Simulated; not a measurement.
**Ir4W: convergence with smearing width**

Input of the first run (smearing width 0.3 eV); the others differ in this setting and in those tied to it:

File input.yaml:

```yaml
crystal:
  lattice:
    - [1.3778399727, 0.7954962791, 11.3105617925]
    - [-1.3778399727, 0.7954962791, 11.3105617925]
    - [0.0, -1.5909925582, 11.3105617925]
  atoms:
    - { symbol: Ir, position: [0.409854, 0.38792, 0.396185] }
    - { symbol: Ir, position: [0.812188, 0.817242, 0.775464] }
    - { symbol: Ir, position: [0.178385, 0.213447, 0.204618] }
    - { symbol: Ir, position: [0.601439, 0.607472, 0.590548] }
    - { symbol: W, position: [-0.00965, -0.017089, 0.027023] }
hamiltonian:
  xc: pbesol
  pseudopotentials: { kind: paw }
kpoints:
  mp_grid: { grid: [8, 8, 8] }
scf:
  occupations: { method: methfessel_paxton, width: 0.3 }
output:
  forces: true
  stress: true
  eigenvalues: true
```

Potentials or basis: built-in PAW.

Launch:

```sh
$ dft run input.yaml --threads 2 --pin off --max-ram 5632MiB --backend cpu --events-out ev --progress --plain --runs-dir out
```

The cell isn't the ideal one: atoms moved at random, drawn with an rms of 0.05 Å.

The cell comes from a database or a generator and needn't be the stable form of this composition.

Hardware: 2 threads of Arm Neoverse N1, on a shared host.

Q: The values tried are 0.3 eV, 0.2 eV, 0.15 eV, 0.1 eV, 0.05 eV, 0.025 eV, 0.01 eV, 0.005 eV, loosest first. From which on does the largest force stay within 0.005 eV/Å of the tightest run that finished?

A: From 0.025 eV on.

| smearing width | energy less the tightest run, at zero smearing (meV/atom) | pressure (GPa) | largest force (eV/Å) | SCF cycles | CPU time (s) | peak memory (GiB) |
| --- | --- | --- | --- | --- | --- | --- |
| 0.3 eV | -0.73 | -10.72 | 0.681 | 7 | 110 | 0.83 |
| 0.2 eV | -0.57 | -10.77 | 0.682 | 7 | 110 | 0.84 |
| 0.15 eV | -0.60 | -10.78 | 0.686 | 7 | 110 | 0.84 |
| 0.1 eV | -0.33 | -10.78 | 0.694 | 7 | 110 | 0.84 |
| 0.05 eV | 0.00 | -10.78 | 0.701 | 7 | 110 | 0.84 |
| 0.025 eV | 0.00 | -10.79 | 0.707 | 7 | 110 | 0.84 |
| 0.01 eV | 0.00 | -10.78 | 0.711 | 8 | 130 | 0.84 |
| 0.005 eV | 0.00 | -10.78 | 0.711 | 8 | 120 | 0.84 |

Against the tightest run, the energy stays within 1 meV/atom from 0.3 eV on; the pressure stays within 0.1 GPa from 0.3 eV on. Narrower smearing needs a denser k mesh, so at a fixed mesh the narrowest width isn't the most accurate. The tightest run that finished is the yardstick and may itself not be fully converged.

Caveat, for the tightest run too: the PAW data sets come from PBE, with cores solved anew for the run's functional, which leaves a small shift of forces and pressure. The run has no spin-orbit coupling, so splittings on Ir, W are missing.
